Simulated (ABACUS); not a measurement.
The system is BaO.

```
Ba O
1.0
     0.00000    2.75000    2.75000
     2.75000    0.00000    2.75000
     2.75000    2.75000    0.00000
Ba O
1 1
Direct
  0.00000 0.00000 0.00000
  0.50000 0.50000 0.50000
```

* Program: ABACUS 3.10.1
* Task: single point
* Functional: PBE
* Potentials or basis: PseudoDojo NC SR 0.4.1 PBE standard
* Cutoff: 1143 eV
* Density cutoff: 4572 eV
* Basis: plane waves
* k mesh: 8 × 8 × 8
* Occupations: fermi-dirac, width 0.05 eV
* Spin: no spin polarisation

On this cell: pressure 3.8 GPa; largest force zero by symmetry; band gap on the k mesh 1.94 eV, direct.

The same run follows on a disturbed copy (atoms moved at random, drawn with an rms of 0.05 Å):

```
Ba O
1.0
     0.00000    2.75000    2.75000
     2.75000    0.00000    2.75000
     2.75000    2.75000    0.00000
Ba O
1 1
Cartesian
  0.0451 -0.0172 -0.0051
  2.7759 2.7679 2.7763
```

Question: What does the disturbed cell give?

Answer: The energy moves by +0.4 meV/atom; pressure 3.8 GPa; largest force 0.035 eV/Å; band gap on the k mesh 1.95 eV, direct.

Forces on the atoms (eV/Å):
```
Ba  -0.013  0.024  0.021
O    0.013 -0.024 -0.021
```

Caveats: this release of the barium file is off; spin-orbit coupling is left out, which moves the levels of the heavy elements.

A k mesh can miss the band edges.

Cost: of two timed runs behind this (PBE single point; inputs of 2 atoms), the shorter took 8.7 s of wall time and the longer 66 s, on 4 MPI ranks of Intel Xeon at 2.6 GHz (Ice Lake). Launch command: `OMP_NUM_THREADS=1 mpirun -np 4 abacus > log`. The hosts were shared with other jobs.
